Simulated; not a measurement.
**KTh6F25: do the settings matter for the field gradients?**

Cell: a COD entry, taken as it stands.

Space group R-3m:H (No. 166); a = 8.3130, c = 25.2620 Å, γ = 120.00°.

```
site  Wyckoff  site symmetry       x       y       z
   K       3a            -3m  0.0000  0.0000  0.0000
  Th      18h             .m  0.1667  0.8333  0.4247
  F8       6c             3m  0.0000  0.0000  0.4490
 F10      18h             .m  0.8597  0.1403  0.2703
 F16       9e           .2/m  0.1667  0.3333  0.3333
 F19      18g             .2  0.3230  0.0000  0.5000
 F25      18h             .m  0.1410  0.8590  0.6037
 F31       6c             3m  0.0000  0.0000  0.2080
```

One atom of each set is listed; the run and its k-mesh use a cell of 32 atoms with edges of 9.69, 9.69, 9.69 Å.

Reference run. Method: Kohn–Sham DFT, PBE, plane waves and PAW, scalar-relativistic, 420 eV cutoff, Γ-centred 4×4×4 k-points, Fermi–Dirac smearing 0.02 eV.

**Question.** The input is changed as follows: `magnetization`: not typed → {spin_polarized: true}; `scf.occupations.method`: fermi_dirac → methfessel_paxton; `scf.occupations.width`: 0.02 → 0.05; `basis.ecutwfc`: not typed → 40.4 Ry. What happens to V_zz (10²¹ V/m²) and η?

**Answer.** 

```tsv
site	V_zz reference	η reference	V_zz changed	η changed
K	0.73	0.00	0.73	0.00
Th	22.4	0.05	22.4	0.05
F8	-4.39	0.00	-4.42	0.00
F10	3.57	0.42	3.61	0.42
F16	6.25	0.31	6.29	0.31
F19	5.12	0.33	5.16	0.33
F25	4.06	0.16	4.10	0.16
F31	-3.27	0.00	-3.29	0.00
```

The largest change of V_zz is on F25, from 4.06 to 4.10. In per cent, |V_zz| changes by 0 on K, 0 on Th, +1 on F (all sites that start above 0.5). The gap of 6.7 eV is far wider than the smearing, so the levels stay full or empty whatever the smearing's form; with a small gap this would fail. SCF iterations: 8 and 13. New warnings: given moment on shells, seeded moment not kept, slots ram shed, stability check not made.

On the reference run: The largest force is 0.5 eV/Å, so the atoms aren't at the calculated equilibrium and relaxing them would move these values. Spin–orbit coupling is left out, which shifts gradients on Th by tens of per cent.

Timing: of two timed runs behind this (inputs of 32 atoms), the shorter needed 62 s of wall time and the longer 3.9 min, on one thread of Intel Xeon 6975P-C (Granite Rapids). Launch command: `dft run input.yaml --threads 1 --pin off --max-ram 3072MiB --backend cpu --events-out ev --progress --plain --runs-dir out`. The hosts were shared, and the program was a development build.
